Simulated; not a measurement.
**InSb from a semilocal functional to hybrids**

```cif
data_structure
_symmetry_space_group_name_H-M 'P 1'
_symmetry_Int_Tables_number 1
_cell_length_a 2.9816
_cell_length_b 5.3902
_cell_length_c 3.1285
_cell_angle_alpha 90.000
_cell_angle_beta 90.000
_cell_angle_gamma 90.000
_cell_volume 50.28
loop_
_atom_site_label
_atom_site_type_symbol
_atom_site_fract_x
_atom_site_fract_y
_atom_site_fract_z
_atom_site_occupancy
In1 In 0.00000 0.00000 0.12331 1
Sb1 Sb 0.00000 0.50000 0.62669 1
```

All runs: unnamed code, plane waves and PAW, scalar-relativistic (no spin–orbit coupling), 6×4×6 k-mesh, Gaussian smearing of 0.05 eV, no spin polarisation. Semilocal reference PBE: gap zero (metallic on this mesh), pressure 7.9 GPa. The hybrids carry no U.

How do gap and pressure depend on the exact exchange?


```json
{"functional": "PBE0-type hybrid with an exact-exchange fraction of 0.1", "gap": "zero (metallic on this mesh)", "pressure (GPa)": "7.1", "stress xx / yy / zz (GPa)": "2.8 / 8.0 / 10.4", "cutoff (eV)": "420", "core-seconds": "120"}
{"functional": "HSE06-type hybrid with a screening parameter of 0.4 Å⁻¹", "gap": "zero (metallic on this mesh)", "pressure (GPa)": "6.6", "stress xx / yy / zz (GPa)": "1.7 / 7.3 / 10.9", "cutoff (eV)": "420", "core-seconds": "87"}
{"functional": "HSE06-type hybrid with an exact-exchange fraction of 0.4", "gap": "zero (metallic on this mesh)", "pressure (GPa)": "5.0", "stress xx / yy / zz (GPa)": "0.2 / 6.0 / 8.7", "cutoff (eV)": "420", "core-seconds": "88"}
{"functional": "HSE06-type hybrid with a screening parameter of 0.15 Å⁻¹", "gap": "zero (metallic on this mesh)", "pressure (GPa)": "5.9", "stress xx / yy / zz (GPa)": "1.3 / 6.8 / 9.5", "cutoff (eV)": "420", "core-seconds": "85"}
{"functional": "HSE06", "gap": "zero (metallic on this mesh)", "pressure (GPa)": "6.0", "stress xx / yy / zz (GPa)": "1.3 / 6.9 / 9.9", "cutoff (eV)": "420", "core-seconds": "86"}
{"functional": "r2SCANh", "gap": "zero (metallic on this mesh)", "pressure (GPa)": "6.1", "stress xx / yy / zz (GPa)": "1.7 / 7.0 / 9.6", "cutoff (eV)": "500", "core-seconds": "140"}
```

On shared hosts the hybrid runs at the reference's cutoff took roughly 16 to 21 times the core time of the semilocal one on the same mesh, with some more bands.

Caveats: at least one run has a pressure over 8 GPa or diagonal stresses over 5 GPa apart; core times come from shared hosts and scatter; exact exchange suits metals badly: it thins the states at the Fermi level; filled bands differ between k-points; gaps are read on a coarse mesh; stress loosely converged; the mesh of this hybrid run is coarse for a metal.

Hardware used for the timed runs behind this: 4 threads of Arm Neoverse V2. The machines were shared, and the program was a development build.
